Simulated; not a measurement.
**Generalised stacking fault in ZrS₂**

These are results of an electronic-structure code, DFT PBEsol, scalar-relativistic, plane waves, PAW, not measurements. The runs took a 420 eV cutoff, a Γ-centred 7×5×3 mesh and Gaussian smearing (0.05 eV). No spin polarisation. Energies are free energies at this smearing, counted from the undisturbed cell; pressure is positive in compression.

Reference structure (relaxed at this level):

```
CELL_PARAMETERS angstrom
1.81369 -3.14141 0.00000
0.00000 0.00000 -5.88079
10.88216 6.28282 0.00000
ATOMIC_POSITIONS crystal
Zr 0.50000 0.00000 0.20835
Zr 0.00000 0.00000 0.45835
Zr 0.50000 0.00000 0.70835
Zr 0.00000 0.00000 0.95835
S 0.50000 0.75291 0.04168
S 0.00000 0.75291 0.29168
S 0.50000 0.75291 0.54168
S 0.00000 0.75291 0.79168
S 0.00000 0.24709 0.12502
S 0.50000 0.24709 0.37502
S 0.00000 0.24709 0.62502
S 0.50000 0.24709 0.87502
```

The cell holds layers and no dispersion correction was added, so their binding is poorly described.

The cut lies on the cell's a–b face, a (1 0 0) plane (indices in the standard cell, whose axes needn't be the Cartesian ones shown) of area 21.33 Å², between layers 1.05 Å apart. Vector c is tilted by f times 0·a + 1·b (length 5.881 Å) with the atoms' Cartesian places fixed: one unrelaxed fault a cell.

| f | γ (mJ/m²) | shear traction, the slope of γ along the slip (GPa) | gap on the mesh (eV) |
| --- | --- | --- | --- |
| 0.0000 | 0 | 0.0 | 0.80 |
| 0.0833 | 610 | 24.2 | 0.84 |
| 0.1667 | 2101 | 31.6 | 0.89 |
| 0.2500 | 3200 | 9.7 | 0.71 |
| 0.3333 | 3041 | -12.9 | 0.12 |
| 0.4167 | 2359 | -11.3 | 0.00 |
| 0.5000 | 2087 | 0.7 | 0.00 |
| 0.5833 | ? | ? | 0.00 |
| 0.6667 | ? | ? | 0.00 |
| 0.7500 | 2930 | -14.5 | 0.02 |
| 0.8333 | ? | -27.7 | ? |
| 0.9167 | 552 | -21.0 | 0.62 |

Where the gap reads zero the k-mesh, chosen for the insulator, is on the coarse side.

Give the withheld values.

γ (mJ/m²) at f = 0.5833: 2453; shear traction, the slope of γ along the slip (GPa) at f = 0.5833: 13.4; γ (mJ/m²) at f = 0.6667: 3080; shear traction, the slope of γ along the slip (GPa) at f = 0.6667: 7.9; γ (mJ/m²) at f = 0.8333: 1824; gap on the mesh (eV) at f = 0.8333: 0.23.

Cost: 12 runs of about 11 core-minutes in all, on Arm Neoverse V1 (shared hosts).